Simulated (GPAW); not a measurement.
ZnO (zincite):

```xyz
4
Lattice="3.2493 0.0000 0.0000 -1.6247 2.8140 0.0000 0.0000 0.0000 5.2057" Properties=species:S:1:pos:R:3 pbc="T T T"
Zn    1.6247    0.9380    0.0000
Zn    0.0000    1.8760    2.6029
O     0.0000    1.8760    4.5759
O     1.6247    0.9380    1.9730
```

```yaml
Program: GPAW 26.7.0
Task: relaxation of cell and atoms
Functional: RPBE
Potentials_or_basis: the program's PAW data sets (release 1.2.1) made for this functional
Cutoff: 800 eV
Basis: pw
k_mesh: 6 × 6 × 3
Occupations: fermi-dirac, width 0.05 eV
Spin: no spin polarisation
```

At the start: pressure 10.6 GPa; volume 11.90 Å³/atom.

Where does the relaxation end?

Over 5 steps the energy falls by 30.1 meV/atom and the volume is 12.85 Å³/atom (+8.0 %); space group P6_3mc (No. 186, to 0.05 Å).

Step by step:
| step | energy change (eV) | largest force (eV/Å) | pressure (GPa) | volume (Å³) |
| --- | --- | --- | --- | --- |
| 1 | 0.0000 | 0.0838 | 10.62 | 47.60 |
| 2 | -0.0258 | 0.0584 | 9.27 | 48.00 |
| 3 | -0.1191 | 0.0539 | 0.87 | 51.02 |
| 4 | -0.1203 | 0.0510 | 0.14 | 51.33 |
| 5 | -0.1206 | 0.0411 | -0.02 | 51.40 |

Final structure:
```yaml
crystal:
  lattice:
    - [3.33002, 0.00000, 0.00000]
    - [-1.66501, 2.88388, 0.00000]
    - [0.00000, 0.00000, 5.35207]
  atoms:
    - { symbol: Zn, position: [0.66667, 0.33333, 0.99868] }
    - { symbol: Zn, position: [0.33333, 0.66667, 0.49868] }
    - { symbol: O, position: [0.33333, 0.66667, 0.88034] }
    - { symbol: O, position: [0.66667, 0.33333, 0.38033] }
```

Caveat: the k mesh is coarse; the real-space grid changes only in steps as the cell moves.

Timing: the RPBE cell relaxation behind this (4 atoms in its input) needed 79 s (wall time) on one thread of Intel Xeon 6975P-C (Granite Rapids). The host was shared with other jobs, which can slow a run.
